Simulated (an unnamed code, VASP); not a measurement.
# Cross-check of BP (F-43m) between VASP and the unnamed code, part 3 of 3

One calculation is typed for both programs; each brings its own data sets. How far apart do they land? The cell is taken from a series of runs on this material, whose earlier steps may have relaxed, scaled, displaced or heated it; both programs get it as it stands.

VASP 6.6.1 and the unnamed code.

So far. Step 5 (VASP: single point, r2SCAN, pair 2): The run ends at a pressure of -11.64 GPa.

## 8. VASP: single point, r2SCAN, pair 3

Level of this step: r2SCAN; plane waves and PAW (B, P) (VASP).

A single point takes one fixed geometry, so differences don't come from the geometry; what else differs is listed under the comparison. This pair takes another composition, B27P26, with 53 atoms.

Input file INCAR:

```
SYSTEM = B27P26
PREC = Accurate
ENCUT = 460
EDIFF = 1E-06
NELM = 120
ISMEAR = 0
SIGMA = 0.01
LREAL = Auto
ALGO = Normal
METAGGA = R2SCAN
LASPH = .TRUE.
NELECT = 208
NBANDS = 144
LORBIT = 11
LWAVE = .FALSE.
LCHARG = .FALSE.
ISIF = 2
ISYM = 0
GGA_COMPAT = .FALSE.
LMIXTAU = .TRUE.
KPAR = 4
```

Input file POSCAR:

```
B27P26
1.0
    0.0000000000      7.0086929125      7.0086929125
    7.0086929125      0.0000000000      7.0086929125
    7.0086929125      7.0086929125      0.0000000000
B P
27 26
Direct
    0.9994127359      0.9998944996      0.0003837164
    0.9995797518      0.9992230321      0.3321948720
    0.9992619437      0.9992351293      0.6692261203
    0.9996657836      0.3319835243      0.9993683552
    0.0000689042      0.3329311372      0.3334019420
    0.9993564399      0.3319368895      0.6690529613
    0.9992554865      0.6688361708      0.9995349632
    0.9992695726      0.6686884093      0.3323240040
    0.9493951407      0.6835304828      0.6834557404
    0.3358788480      0.9978194899      0.9980325695
    0.3360396940      0.9991374018      0.3323892104
    0.3355893318      0.9978696045      0.6685146386
    0.3361271552      0.3319491878      0.9994833767
    0.3361976909      0.3317912930      0.3322423504
    0.3516311286      0.2817510278      0.6832344173
    0.3355660695      0.6681004365      0.9982679592
    0.3515197134      0.6831540794      0.2819143208
    0.3518239973      0.6835671497      0.6836892329
    0.6667154058      0.9997725903      0.0003759489
    0.6668333430      0.9996903075      0.3330872932
    0.6656006590      0.9977004573      0.6684399905
    0.6669012354      0.3324706376      0.0002633085
    0.6671250769      0.3317352450      0.3320677345
    0.6668106163      0.3318032905      0.6690810720
    0.6656074315      0.6681028944      0.9980150824
    0.6667297374      0.6686028969      0.3322784175
    0.6653310372      0.6680139716      0.6684327805
    0.2518186561      0.2494650229      0.2493430700
    0.2499548508      0.2493479419      0.5815854820
    0.2497053269      0.2498410170      0.9189234906
    0.2499824197      0.5815797345      0.2493564757
    0.2501487013      0.5816955940      0.9188542759
    0.2496591421      0.9188252150      0.2499806395
    0.2500500138      0.9189034674      0.5816378651
    0.2505119285      0.9165416275      0.9165722834
    0.5856238917      0.2488475087      0.2488671496
    0.5872246731      0.2495869242      0.5815245452
    0.5856754800      0.2488936270      0.9166151465
    0.5871330165      0.5813775902      0.2498397477
    0.5875303059      0.5812345574      0.5813066333
    0.5848638117      0.5821477072      0.9164610973
    0.5856133812      0.9166777703      0.2488854415
    0.5847924651      0.9163609236      0.5822759083
    0.5846935774      0.9164753064      0.9166338615
    0.9180624142      0.2495445733      0.2494975856
    0.9183335144      0.2493625484      0.5827479916
    0.9175954135      0.2490180023      0.9166996759
    0.9183266295      0.5828976018      0.2492403586
    0.9175343272      0.5813931959      0.5814404217
    0.9177096790      0.5815000902      0.9191480014
    0.9175334769      0.9167995315      0.2489887739
    0.9176815220      0.9191151043      0.5815511865
    0.9175632654      0.9169004725      0.9167516435
```

Input file KPOINTS:

```
Points of the shifted mesh
8
Reciprocal
 0.2500000000  0.2500000000  0.2500000000 1
 0.2500000000  0.2500000000  0.7500000000 1
 0.2500000000  0.7500000000  0.2500000000 1
 0.2500000000  0.7500000000  0.7500000000 1
 0.7500000000  0.2500000000  0.2500000000 1
 0.7500000000  0.2500000000  0.7500000000 1
 0.7500000000  0.7500000000  0.2500000000 1
 0.7500000000  0.7500000000  0.7500000000 1
```

PAW data sets: B and P (PBE family, release 64).

Launch:

```bash
> mpirun -np 8 vasp_std
```

Numbers of over 12 decimals in the logs are rounded to 6 here.

The log of the run:

```text
[banner, memory and clock lines left out]
running    8 mpi-ranks, on    1 nodes
[...]
[... a notice as in an earlier step ...]

 [... a notice as in an earlier step ...]

 LDA part: xc-table for (None), standard interpolation
 POSCAR, INCAR and KPOINTS ok, starting setup
[...]
entering main loop
       N       E                     dE             d eps       ncg     rms          rms(c)
DAV:   1     0.464127565532E+03    0.46413E+03   -0.85893E+04  2304   0.119E+03
DAV:   2    -0.449626750659E+03   -0.91375E+03   -0.85960E+03  2784   0.212E+02
DAV:   3    -0.511536515410E+03   -0.61910E+02   -0.60447E+02  2872   0.519E+01
DAV:   4    -0.513090515778E+03   -0.15540E+01   -0.15418E+01  2888   0.864E+00
DAV:   5    -0.513143747169E+03   -0.53231E-01   -0.53109E-01  2888   0.149E+00BRMIX: very serious problems
 the old and the new charge density differ
 old charge density:   211.00000 new  208.00000
BRMIX: very serious problems
 the old and the new charge density differ
 old charge density:   211.00000 new  208.00000
BRMIX: very serious problems
 the old and the new charge density differ
 old charge density:   211.00000 new  208.00000
BRMIX: very serious problems
 the old and the new charge density differ
 old charge density:   211.00000 new  208.00000
    0.363E+01
DAV:   6    -0.489907768025E+03    0.23236E+02   -0.18280E+01  2664   0.925E+00    0.221E+01
DAV:   7    -0.462665462845E+03    0.27242E+02   -0.56093E+00  2776   0.578E+00    0.497E+00
DAV:   8    -0.468964732644E+03   -0.62993E+01   -0.72308E+00  2544   0.659E+00    0.191E+00
DAV:   9    -0.469083497994E+03   -0.11877E+00   -0.44092E-01  2736   0.194E+00    0.153E+00
[...]
DAV:  23    -0.469112681199E+03    0.13177E-05   -0.60051E-06  2280   0.552E-03    0.258E-02
DAV:  24    -0.469112679893E+03    0.13063E-05   -0.14385E-06  1704   0.305E-03    0.126E-02
DAV:  25    -0.469112679305E+03    0.58745E-06   -0.64096E-07  1344   0.200E-03
   1 F= -.46911268E+03 E0= -.46911268E+03  d E =-.992040E-10
```

OUTCAR, selected parts (step 8):

```text
  Total      -81.6618703    -79.8367378    -79.1091431      0.8263075     -0.5964389      0.4162373
  in kB     -190.0154061   -185.7685858   -184.0755776      1.9226986     -1.3878275      0.9685242
  external PRESSURE =    -186.6198565 kB  Pullay stress =       0.0000000 kB

 POSITION                                       TOTAL-FORCE (eV/Angst)
 -----------------------------------------------------------------------------------
      7.01064      7.00727     14.01253        -0.002120     -0.001442      0.004600
      9.33150      9.33400     14.00899        -0.003825     -0.001338     -0.001088
     11.69373     11.69392     14.00685        -0.002787     -0.002217      0.002223
      9.33104     14.01062      9.33312        -0.000958     -0.002948      0.000299
      4.67012      2.33719      2.33390        -0.004249     -0.005423      0.001982
      7.01563     11.69337      9.33063         0.000172     -0.001696      0.005702
     11.69310     14.00891     11.69114         0.001241     -0.000993      0.005379
      7.01579      9.33273     11.69021        -0.001207     -0.001288      0.005910
      9.58079     11.44415     11.44467         0.007279     -0.003802     -0.012080
     13.98831      9.34898      9.34748        -0.004003      0.000808      0.000592
      9.33226      4.68481      9.35785        -0.008877      0.000813      0.002180
     11.67918      7.03746      9.34580        -0.003240     -0.005219      0.002684
      9.33160      9.36088      4.68234        -0.003663     -0.000871      0.003905
      4.65401      4.68489      4.68173         0.000794     -0.000151      0.007437
[...]
-----------------------------------------------------------------------------------
    total drift:                                0.000594     -0.004759     -0.000489

  FREE ENERGIE OF THE ION-ELECTRON SYSTEM (eV)
  ---------------------------------------------------
  free  energy   TOTEN  =      -469.1126793051 eV

  energy  without entropy=     -469.1126793050  energy(sigma->0) =     -469.11267931

[... 1 part as in an earlier step ...]

[... 1 further part left out ...]
```

The run ends at a pressure of -18.66 GPa, with forces up to 0.020 eV/Å.

## 9. The unnamed code: single point, r2SCAN, pair 3

The same cell, functional and mesh now go to the unnamed code.

The cell is taken from a series of runs on this material, whose earlier steps may have relaxed, scaled, displaced or heated it; both programs get it as it stands.

Input file input.yaml:

```yaml
crystal:
  checkpoint: "../qp3.relax.run"
  host: checkpoint
total_charge: 3
basis:
  ecutwfc: 500
  xc_grid: 2
hamiltonian:
  xc: r2scan
  pseudopotentials: { kind: paw, paw: { folder: soft_1 } }
kpoints:
  mp_grid: { grid: [2, 2, 2], shift: [0.5, 0.5, 0.5] }
scf:
  occupations: { method: fixed }
  max_iter: 80
output:
  forces: true
  eigenvalues: true
  charged_corrections:
    epsilon: 9.31
    static_epsilon: 9.42
    defect_position: [0.25, 0.583333, 0.583333]
  eigenstates: { localisation: true }
  populations: true
checkpoint:
  read: "../qp3.relax.run"
  write: "../qp3.point.run"
  compress: false
  write_wavefunctions: false
  write_every: 100000
```

Launch:

```bash
> dft run input.yaml --threads 4 --pin off --max-ram 7536MiB --backend cpu --events-out ev --progress --plain --runs-dir out
```

The log of the run:

```text
crystal.checkpoint: the structure is that of <dir>, a `relax` run, at its step 10: its result, under r2scan at a charge of 3 e; 53 atoms read, 0 with a starting moment; crystal.structure_sha256 for this input is
[...]
Crystal: 53 atoms, lattice volume = 688.559 Å³
Basis set: ecut = 500 eV, 17477 PW (Γ), exchange–correlation on 150×150×150 points (8 copies of the dense FFT grid, shifted against one another)
[...]
--- Löwdin populations: 53 sites ---
  site symbol       q [e]
     0      B      3.5281
     1      P      4.3340
     2      B      3.5280
     3      P      4.3195
     4      B      3.5251
     5      P      4.3198
     6      B      3.5284
     7      P      4.3197
[...]
49      B      3.5238
    50      P      4.3206
    51      B      3.4944
    52      P      4.3169
  spilling = 0.008051 (of n_electrons = 208.000000)
[key lines of the parts left out:]
SCF converged after 2 iterations
Free energy (F): -24007.104185 eV
Fermi energy:    7.241669 eV
```

Wall time 25 s (4 threads of Arm Neoverse V1, shared host); peak memory 2.7 GiB.

## 10. Differences

What differs besides the data sets and the points named for the pairs above, as far as they apply: fixed occupations in the unnamed code, narrow Gaussian smearing in VASP. Total energies have different zeros and are not compared.

The two programs side by side:

| quantity | unnamed code | VASP | difference |
| --- | --- | --- | --- |
| gap on the k mesh (eV) | 0.083 | 0.083 | 0.000 |

The largest component of a force difference here is 18 meV/Å. A gap on the mesh is an upper bound, since the band edges may lie between its points. The cell carries a charge of +3 e against a uniform background, so its pressure also hangs on how the neutralising background is counted, and in a defect's cell a gap may be the spacing between its levels.

## 11. Results

```
difference in gap on the k mesh (single point, r2SCAN, pair 1) : -0.031 eV
difference in gap on the k mesh (single point, r2SCAN, pair 2) : -0.016 eV
difference in gap on the k mesh (single point, r2SCAN, pair 3) : 3.6e-4 eV
```

What this shows: The difference in gap on the k mesh is -0.031 eV (single point, r2SCAN, pair 1), within the 0.08 eV picked in this series as the mark of a large difference. 2 further pairs of this series are not shown here. Such differences can come from data sets, numerical settings and the points named under the comparisons, not from the functional's error against experiment.

[Lines on the potential files, build, host, timing and source positions are cut from VASP's logs without a mark.]

[Logs are printed without paths, hosts, clocks, repeated set-up lines and the standing remarks that a program may print on its own settings, such as how far it seeks lower states.]

[Hosts, paths, dates, database ids (printed as entryN), source tags and the programs' standing remarks are cut or masked in the printed files.]

[VASP runs that did not converge can be left out without a line of their own.]
